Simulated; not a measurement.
Write the native input for the program that does the following.

```
Task                : relaxation of cell and atoms
Functional          : PBE
Potentials or basis : built-in PAW
Cutoff              : 420 eV (not typed: the program's choice for these potentials)
k mesh              : 7 × 7 × 7
Occupations         : fermi-dirac, width 0.05 eV
Spin                : no spin polarisation
```

Crystal: TlCl.

```
Tl Cl
1.0
     3.83400    0.00000    0.00000
     0.00000    3.83400    0.00000
     0.00000    0.00000    3.83400
Tl Cl
1 1
Direct
  0.00000 0.00000 0.00000
  0.50000 0.50000 0.50000
```

The input as run:

input.yaml

```yaml
crystal:
  lattice:
    - [3.834, 0.0, 0.0]
    - [0.0, 3.834, 0.0]
    - [0.0, 0.0, 3.834]
  atoms:
    - { symbol: Tl, position: [0.0, 0.0, 0.0] }
    - { symbol: Cl, position: [0.5, 0.5, 0.5] }
hamiltonian:
  xc: pbe
  pseudopotentials: { kind: paw }
kpoints:
  mp_grid: { grid: [7, 7, 7] }
scf:
  occupations: { method: fermi_dirac, width: 0.05 }
output:
  forces: true
  stress: true
relax:
  f_tol: 0.01
  max_steps: 40
  cell: { stress_tol: 0.05 }
```

Potentials or basis: built-in PAW.

Command:

```sh
$ dft run input.yaml --threads 2 --pin off --max-ram 5632MiB --backend cpu --events-out ev --progress --plain --runs-dir out
```

Results of the run:

```json
{"Relaxed volume": "29.59 Å³/atom", "Relaxed cell": "a = 3.897 Å, b = 3.897 Å, c = 3.897 Å, α = 90.00°, β = 90.00°, γ = 90.00°", "Space group after relaxing (to 0.05 Å)": "Pm-3m (No. 221)", "Energy gained by relaxing": "5.6 meV/atom", "Ionic steps": "4", "Pressure after relaxing": "0.0 GPa", "Band gap on the k mesh": "2.60 eV"}
```

Caveat: odd divisions of the mesh miss points on the zone boundary, where band edges often lie, so the gap on the mesh can be too wide; the plane-wave basis is chosen anew once the cell has moved, so the energies of steps on either side of that aren't comparable; spin-orbit coupling is left out, which as a rule narrows the gap of such compounds by several tenths of an eV.

It took 1.9 s on 2 threads of Arm Neoverse V2, with other jobs on the host, peak memory 0.29 GiB.
